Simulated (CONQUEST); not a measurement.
BaO:

```xyz
4
Lattice="3.8891 0.0000 0.0000 0.0000 3.8891 0.0000 0.0000 0.0000 5.5000" Properties=species:S:1:pos:R:3 pbc="T T T"
Ba    0.0000    0.0000    0.0000
Ba    1.9445    1.9445    2.7500
O     0.0000    0.0000    2.7500
O     1.9445    1.9445    0.0000
```

Base run:

```yaml
Program: CONQUEST 1.3
Functional: PBE
Potentials_or_basis: PseudoDojo NC PBE, SZP, grid cutoff 150 Ha
k_mesh: 7 × 7 × 5
Occupations: fermi-dirac, width 0.05 eV
Spin: no spin polarisation
```

Its results: band gap on the k mesh 1.56 eV; pressure 6.0 GPa.

Question: The run is repeated on the same cell with these changes: potentials or basis from PseudoDojo NC PBE, SZP, grid cutoff 150 Ha to PseudoDojo NC PBE, SZ, grid cutoff 150 Ha. What comes out?

Answer: Band gap on the k mesh none (metal or under the smearing width); pressure 21.7 GPa.

Caveats: the atomic basis is small; the basis of atomic orbitals isn't converged, which shifts pressures, moduli and gaps; spin-orbit coupling is left out, which moves the levels of the heavy elements (some runs); an odd mesh through Γ misses points on the zone boundary, where band edges often lie (some runs); the run breaks the cell's symmetry a little (some runs); the box holds several primitive cells, so bands are folded and the points are those of the box's own zone (some runs); so large a pressure means that the cell lies far from this level's equilibrium, or that cutoff or potentials fall short (some runs).

Timing: of two timed runs behind this (PBE single point), the shorter needed 24 s of wall time and the longer 99 s, on one thread of Intel Xeon Platinum 8488C (Sapphire Rapids). Launch command: `OMP_NUM_THREADS=1 Conquest`. The hosts were shared, so the times are rough.
